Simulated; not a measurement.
**What DFT gives for LuSi₂Ru₂**

```
Lu Ru Si
1.0
    -2.09733    2.09733    4.77800
     2.09733   -2.09733    4.77800
     2.09733    2.09733   -4.77800
Lu Ru Si
1 2 2
Cartesian
  0.0000 0.0000 0.0000
  0.0000 2.0973 2.3890
  2.0973 0.0000 2.3890
  0.0000 0.0000 2.6566
  0.0000 0.0000 6.8994
```

Single point with PBE, collinear spin. Cutoff 420 eV, PAW datasets, 6×6×6 Γ-centred k mesh, fermi-dirac filling (width 0.1 eV).

The state carries no moments; the state need not be the lowest.

- Charges: Bader charges in e: Lu +1.58, Si +1.27, Ru -2.06. In the mean Lu gives up most and Ru takes most.
- Electronic structure: It is a metal, with about 4.1 states/eV a cell as the mean within 0.25 eV of the Fermi level, mostly Ru d (47 %), Lu d (21 %) and Si p (19 %).
- Forces: The largest is on Si4 (and as large on other atoms): 5.02 eV/Å, components (0.00, 0.00, 5.02). It makes 97° with the line to a nearest neighbour, Ru3 at 2.11 Å.
- Formation energy: 0.62 eV an atom against the elements' usual phases (free molecules for gases, crystals otherwise, with no correction for O₂ or N₂), so at this geometry it isn't bound against them. Relaxing would lower it.

Origin: a database entry at a rescaled volume. Caveats: the input typed no starting moments; forces this large suggest misplaced atoms in the database entry; the k mesh is coarse if the cell is a metal; atoms or cell far from equilibrium.

Timing: the run behind this (5 atoms in its input) needed 67 s of wall time on one thread (processor not recorded). The command was `dft run input.yaml --threads 1 --pin off --max-ram 2560MiB --backend cpu --events-out ev --progress --plain --runs-dir out`. The program was a development build.
